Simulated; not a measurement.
## A film clamped to a substrate in CsAu

Computed with DFT r2SCAN, scalar-relativistic, plane waves, PAW. Cutoff 500 eV, Γ-centred 6×6×6 k-points, Gaussian smearing of 0.05 eV. Spin–orbit coupling is left out, which can shift energies with elements as heavy as these. No spin polarisation. Energies are free energies at this smearing, counted from the undisturbed cell; pressure is positive in compression.

The undisturbed cell (as given, not relaxed at this level; it stands at 0.2 GPa):

```yaml
crystal:
  lattice:
    - [4.25800, 0.00000, 0.00000]
    - [0.00000, 4.25800, 0.00000]
    - [0.00000, 0.00000, 4.25800]
  atoms:
    - { symbol: Cs, position: [0.50000, 0.50000, 0.50000] }
    - { symbol: Au, position: [0.00000, 0.00000, 0.00000] }
```

The cell (2 atoms, V0 = 77.20 Å³) is strained by p along both x and y and by q along z, fractional coordinates fixed. τp = (1/V0) ∂E/∂p = (σxx + σyy)(1 + p)(1 + q) and τq = (1/V0) ∂E/∂q = σzz(1 + p)², with tension positive.

| p | q | ΔE (meV/atom) | τp (GPa) | τq (GPa) |
| --- | --- | --- | --- | --- |
| 0.000 | 0.000 | 0.00 | -0.35 | -0.17 |
| -0.015 | 0.000 | 3.15 | -1.41 | -0.52 |
| 0.015 | 0.000 | 0.50 | 0.61 | 0.11 |
| 0.000 | -0.015 | 1.27 | -0.68 | -0.53 |
| 0.000 | 0.015 | -0.01 | -0.05 | 0.16 |

Get the second derivatives of the energy density.

Central differences give A = ∂τp/∂p = 67 GPa (C11 + C22 + 2 C12), C = ∂τq/∂q = 23.1 GPa (C33) and the cross term B = ∂τq/∂p = 21.1 GPa (C13 + C23); ∂τp/∂q = 21.0 GPa must equal B, and any difference shows higher-order terms. The ions are clamped. In a cubic crystal C11 = C = 23.1, C12 = B/2 = 10.5 GPa and A should be 2(C11 + C12) = 67 GPa; the bulk modulus is (C11 + 2 C12)/3 = 14.7 GPa.

A film of this crystal grows with z along the normal on a substrate that imposes p. How does its thickness respond, and what does the misfit cost?

Count p and q from the stress-free cell. A free surface needs τq = 0, so q = −(B/C) p = -0.91 p. The energy density left is (A − B²/C) p²/2 = M p², with the biaxial modulus M = 24.1 GPa; a misfit of 1 % costs 0.58 meV/atom, against 0.81 meV/atom if the thickness were held.

At p = 0.030 the energies along q are 4.0 (q = -0.030), 3.6 (q = -0.015), 4.3 (q = 0.000), 6.1 (q = 0.015), 9.0 (q = 0.030) meV/atom.

Does the linear rule hold at this misfit?

A parabola through the lowest point and its neighbours has its minimum at q = -0.017, 3.6 meV/atom. With the stress left in the starting cell, τp0 and τq0, linear elasticity gives q = −(τq0 + Bp)/C = -0.020 and E = V0(τp0 p + τq0 q + Ap²/2 + Bpq + Cq²/2)/N = 3.7 meV/atom. The two agree within a tenth in energy.

Time and hardware: 23 of the runs behind this (r2SCAN single point; inputs of 2 atoms) needed 4.1 to 9.3 s of wall time each (median 7.4 s), on one thread of Arm Neoverse V1. Launch command: `dft run input.yaml --threads 1 --pin off --max-ram 2560MiB --backend cpu --events-out ev --progress --plain --runs-dir out`. The hosts were shared with other jobs. The program was a development build.
